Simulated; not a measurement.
# HgSe (F-43m): a single-point run

Aim: a sound single-point run of HgSe (F-43m). The structure is shown as the input types it.

Program: an electronic-structure code. Level of theory: Kohn-Sham DFT, with the functional, basis and potentials that each input names (as first typed). These are calculated values, not measurements.

## (1) The starting structure

The structure is cubic, space group F-43m (No. 216). Conventional cell: a = 6.072 Å, b = 6.072 Å, c = 6.072 Å, α = 90.00°, β = 90.00°, γ = 90.00°. Around Hg (site symmetry -43m) lie 4 Se at 2.63 Å. Se (site symmetry -43m) has 4 Hg at 2.63 Å as nearest neighbours.

Coordinates:

```cif
data_structure
_symmetry_space_group_name_H-M 'F-43m'
_symmetry_Int_Tables_number 216
_cell_length_a 6.0720
_cell_length_b 6.0720
_cell_length_c 6.0720
_cell_angle_alpha 90.000
_cell_angle_beta 90.000
_cell_angle_gamma 90.000
_cell_volume 223.87
loop_
_atom_site_label
_atom_site_type_symbol
_atom_site_symmetry_multiplicity
_atom_site_Wyckoff_symbol
_atom_site_fract_x
_atom_site_fract_y
_atom_site_fract_z
_atom_site_occupancy
Hg1 Hg 4 a 0.00000 0.00000 0.00000 1
Se1 Se 4 c 0.25000 0.25000 0.25000 1
```

## (2) Input and run

The input, input.yaml:

```yaml
crystal:
  lattice:
    - [0.0, 3.0359996146, 3.0359996146]
    - [3.0359996146, 0.0, 3.0359996146]
    - [3.0359996146, 3.0359996146, 0.0]
  atoms:
    - { symbol: Hg, position: [0.0, 0.0, 0.0] }
    - { symbol: Se, position: [0.75, 0.75, 0.75] }
basis:
  ecutwfc: 420
  ecutrho_ratio: 4
kpoints:
  mp_grid: { grid: [6, 6, 6] }
hamiltonian:
  xc: pbe
  hubbard: { sites: [{ species: Hg, l: p, u_eff: 40.0 }] }
scf:
  occupations: { method: gaussian, width: 0.05 }
  max_iter: 75
output:
  forces: true
  stress: true
```

Started as:

```console
$ dft run input.yaml --threads 4 --pin off --max-ram 6144MiB --backend cpu --events-out ev --progress --plain --runs-dir out
```

**Question.** How will this run end, and is anything wrong with its input?

The run converged and reported no error, with warnings (filled band counts differ across k points). It gives a pressure of 33 GPa, which is large; a structure far from rest gives such values too, whatever the setting.

The suspect setting: hamiltonian.hubbard.sites is [{species: Hg, l: p, u_eff: 40.0}]. A U of this value distorts the shell's occupations and the levels near the Fermi energy.

The test: delete hamiltonian.hubbard.sites.

Cost: of two timed runs behind this (inputs of 2 atoms), the shorter needed 0.51 s of wall time and the longer 0.87 s, on 4 threads of Intel Xeon Platinum 8375C (Ice Lake). Of these: PBE single point, 0.51 s. The hosts were shared, so the times are rough. The program was a development build.
